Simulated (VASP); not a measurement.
Runs of VASP 6.6.1 on Rb2NaYF6. Symmetry: Fm-3m, No. 225, cubic system. Conventional cell: a = 8.895 Å, b = 8.895 Å, c = 8.895 Å, α = 90.00°, β = 90.00°, γ = 90.00°. Around Y (site symmetry m-3m) lie 6 F at 2.17 Å. Around Rb (site symmetry -43m) lie 12 F at 3.15 Å. Na (site symmetry m-3m) has 6 F at 2.28 Å as nearest neighbours. Around F (site symmetry 4mm) lie 1 Y at 2.17 Å and 1 Na at 2.28 Å. 

```csv
task,level,potentials or basis,U,cell,cutoff (eV),smearing,LDAUTYPE,hund's J,other keys,gap on the mesh (eV),pressure (GPa),largest force (eV/Å)
single point,BEEF-vdW,"VASP PAW PBE potentials, release 64 (Y_sv, Rb_sv, Na_pv, F)",-,as given,520,methfessel-paxton 2 0.02 eV,-,-,ISMEAR = 2; SIGMA = 0.02; NBANDS = 51,7.02,(b),0.07
single point,PBEsol,"VASP PAW PBE potentials, release 64 (Y_sv, Rb_pv, Na, F)",-,as given,500,gaussian 0.05 eV,-,-,-,(a),-1.7,0.12
electrostatic potential,PBE+U,"VASP PAW PBE potentials, release 64 (Y_sv, Rb_sv, Na_pv, F_s)","Y d U = 6 eV, J = 1.0 eV",as given,400,gaussian 0.05 eV,1,1,-,6.56,4.2,(c)
single point,r2SCAN+D4,"VASP PAW PBE potentials, release 54 (Y_sv, Rb_pv, Na, F)",-,volume scaled by 0.88,500,fermi-dirac 0.2 eV,-,-,ISMEAR = -1; SIGMA = 0.2,8.26,7.6,1.24
```

Alike in all rows: no spin polarisation; k mesh 5 × 5 × 5.

Fill in the values left out.

(a) 6.48; (b) 2.7; (c) 0.69.

Caveats: an odd mesh through Γ misses points on the zone boundary, where band edges often lie; the PAW data sets were made with another functional, which shifts forces and pressure a little (some runs).

A k mesh can miss the band edges, and the runs leave out spin-orbit coupling on Rb, Y.

The runs don't all hold the same shells in valence.

Cost: 4 timed runs behind this (inputs of 10 atoms) took 98 s to 9.6 min of wall time each, on one MPI rank of AMD EPYC 9R45 (Zen 5). Of these: PBEsol single point, 98 s; BEEF-vdW single point, 3 min; r2SCAN+D4 single point, 9.6 min. Launch command of the longest: `mpirun -np 1 vasp_std > vasp.out`. Each time covers all that its run computed. The hosts were shared with other jobs, which can slow a run.
